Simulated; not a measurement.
# B-11 nuclear quadrupole resonance in Al3BC3

Cell: a Materials Project structure (computed, not necessarily an observed phase), atoms as given.

```yaml
crystal:
  lattice:
    - [3.42745, 0.00000, 0.00000]
    - [-1.71373, 2.96826, 0.00000]
    - [0.00000, 0.00000, 15.88766]
  atoms:
    - { symbol: Al, position: [0.00000, 0.00000, 0.25000] }
    - { symbol: Al, position: [0.00000, 0.00000, 0.75000] }
    - { symbol: Al, position: [0.33333, 0.66667, 0.12212] }
    - { symbol: Al, position: [0.66667, 0.33333, 0.87788] }
    - { symbol: Al, position: [0.66667, 0.33333, 0.62212] }
    - { symbol: Al, position: [0.33333, 0.66667, 0.37788] }
    - { symbol: B, position: [0.00000, 0.00000, 0.00000] }
    - { symbol: B, position: [0.00000, 0.00000, 0.50000] }
    - { symbol: C, position: [0.33333, 0.66667, 0.25000] }
    - { symbol: C, position: [0.66667, 0.33333, 0.75000] }
    - { symbol: C, position: [0.00000, 0.00000, 0.09076] }
    - { symbol: C, position: [0.00000, 0.00000, 0.90924] }
    - { symbol: C, position: [0.00000, 0.00000, 0.59076] }
    - { symbol: C, position: [0.00000, 0.00000, 0.40924] }
```

Atoms are numbered from 1 in the order listed; like atoms form one site, named after its first atom.

Level of theory: DFT, PBE, plane waves and PAW, scalar-relativistic, 420 eV cutoff, Γ-centred 9×9×2 k-points, Fermi–Dirac smearing 0.02 eV.

B-11: I = 3/2, Q = 40.59 mb (year-2017 value). Static lattice, zero field.

(1) Predict the zero-field B-11 lines of each site.

(2) And for 10B (I = 3, Q = 84.59 mb) on B?

Answers

(1) For I = 3/2 there is one line, ν = (|C_Q|/2)(1 + η²/3)^½.

```tsv
site	atoms	V_zz (10²¹ V/m²)	C_Q (MHz)	η	line frequencies (MHz)
B	7, 8	-4.12	-4.05	0.00	2.02
```

(2) C_Q scales with Q to -8.43 MHz, with lines at 0.422, 1.27, 2.11 MHz.

An axis of threefold or higher order runs through B, so V_zz lies along it and η is zero.

The run took 12 s of wall time (12 s of CPU time) and 0.46 GiB at its peak, on 1 thread of Arm Neoverse V2 (aarch64; 8 cores open to the job, memory cap 2.5 GiB, no GPU), a shared host with a load of 0.8 a core.
